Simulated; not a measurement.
# Two inputs for Li₂V₂SiGeO₁₀

Cell: a Materials Project structure (computed, not necessarily an observed phase), atoms as given.

```cif
data_Li2V2SiGeO10
_symmetry_space_group_name_H-M 'C222'
_symmetry_Int_Tables_number 21
_cell_length_a 9.0285
_cell_length_b 9.1086
_cell_length_c 4.6668
_cell_angle_alpha 90.000
_cell_angle_beta 90.000
_cell_angle_gamma 90.000
loop_
_atom_site_label
_atom_site_type_symbol
_atom_site_symmetry_multiplicity
_atom_site_Wyckoff_symbol
_atom_site_fract_x
_atom_site_fract_y
_atom_site_fract_z
Li Li 4 g 0.5000 0.2601 0.0000
V V 4 k 0.2500 0.7500 0.6089
Si Si 2 d 0.0000 0.0000 0.5000
Ge Ge 2 c 0.5000 0.0000 0.5000
O7 O 8 l 0.3980 0.3931 0.2943
O9 O 4 k 0.2500 0.7500 0.2590
O12 O 8 l 0.3940 0.8869 0.7295
```

One atom of each set is listed; the run and its k-mesh use a cell of 16 atoms with edges of 6.41, 6.41, 4.67 Å.

Reference run. All values are calculated (DFT, PBE, plane waves and PAW, scalar-relativistic, 420 eV cutoff, Γ-centred 4×4×5 k-points, Fermi–Dirac smearing 0.02 eV), not measured.

**Question.** The input is changed as follows: `hamiltonian.xc`: pbe → revpbe. What happens to V_zz (10²¹ V/m²) and η?

**Answer.** 

```csv
site,V_zz reference,η reference,V_zz changed,η changed
Li,0.27,0.03,0.27,0.02
V,3.50,0.58,3.61,0.56
Si,-1.19,0.73,-1.20,0.74
Ge,-2.37,0.37,-2.39,0.36
O7,7.05,0.50,7.15,0.49
O9,-0.93,0.52,-0.78,0.61
O12,9.68,0.47,9.76,0.47
```

The largest change of V_zz is on O9, from -0.93 to -0.78. In per cent, |V_zz| changes by +3 on V, 0 on Si, +1 on Ge, -15 to +1 on O (all sites that start above 0.5). SCF iterations: 9 and 10.

On the reference run: The largest force is 1.2 eV/Å, so the atoms aren't at the calculated equilibrium and relaxing them would move these values. With these PAW files V_zz is typically within 2 to 3 % of all-electron values, but misses above 10 % occur on Li.

Of two timed runs behind this (inputs of 16 atoms), the shorter needed 57 s of wall time and the longer 60 s, on one thread of Arm Neoverse V1. Launch command: `dft run input.yaml --threads 1 --pin off --max-ram 2560MiB --backend cpu --events-out ev --progress --plain --runs-dir out`. The hosts were shared, so the times are rough. The program was a development build.
